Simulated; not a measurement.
Wanted: the native input for a run.

* Task: projected density of states
* Functional: PBEsol
* Potentials or basis: built-in PAW
* Cutoff: 420 eV (not typed: the program's choice for these potentials)
* k mesh: 5 × 5 × 3
* Occupations: fermi-dirac, width 0.05 eV
* Spin: no spin polarisation

Crystal: CuO.

```
CELL_PARAMETERS angstrom
1.99097 -2.15355 0.00000
1.99097 2.15355 0.00000
0.00000 0.00000 5.15593
ATOMIC_POSITIONS crystal
Cu 0.50000 0.00000 0.00000
Cu 0.00000 0.50000 0.50000
O 0.50000 0.50000 0.25000
O 0.50000 0.50000 0.75000
```

Measurements of this composition are mostly on another form, of space group No. 15.

These files were run (other wordings do the same):

input.yaml

```yaml
crystal:
  lattice:
    - [1.990968, -2.15355, 0.0]
    - [1.990968, 2.15355, 0.0]
    - [0.0, 0.0, 5.155928]
  atoms:
    - { symbol: Cu, position: [0.5, 0.0, 0.0] }
    - { symbol: Cu, position: [0.0, 0.5, 0.5] }
    - { symbol: O, position: [0.5, 0.5, 0.25] }
    - { symbol: O, position: [0.5, 0.5, 0.75] }
hamiltonian:
  xc: pbesol
  pseudopotentials: { kind: paw }
kpoints:
  mp_grid: { grid: [5, 5, 3] }
scf:
  occupations: { method: fermi_dirac, width: 0.05 }
  n_extra_bands: 10
output:
  forces: true
  stress: true
  eigenvalues: true
  dos: { projected: true, de: 0.05, nscf_kmesh: { grid: [8, 8, 5] } }
```

Potentials or basis: built-in PAW.

Command:

```sh
$ dft run input.yaml --threads 2 --pin off --max-ram 5632MiB --backend cpu --events-out ev --progress --plain --runs-dir out
```

Results of the run:

```json
{
  "Pressure": "-6.2 GPa",
  "Band gap on the k mesh": "none (metal or under the smearing width)",
  "Density of states at the Fermi level": "2.35 states/eV per cell"
}
```

Caveat: the k mesh is coarse (spacing up to 0.43 Å⁻¹), so the values aren't converged; the pressure holds a Pulay correction of +0.7 GPa for the finite cutoff; the run has no spin polarisation; semilocal functionals often make such compounds metallic where correlation or magnetic order opens a gap, which also shifts bond lengths; the PAW data sets come from PBE, with cores solved anew for the run's functional, which leaves a small shift of forces and pressure.

Wall time 2.7 s on 2 threads of Arm Neoverse V1 (shared host), peak memory 0.31 GiB.
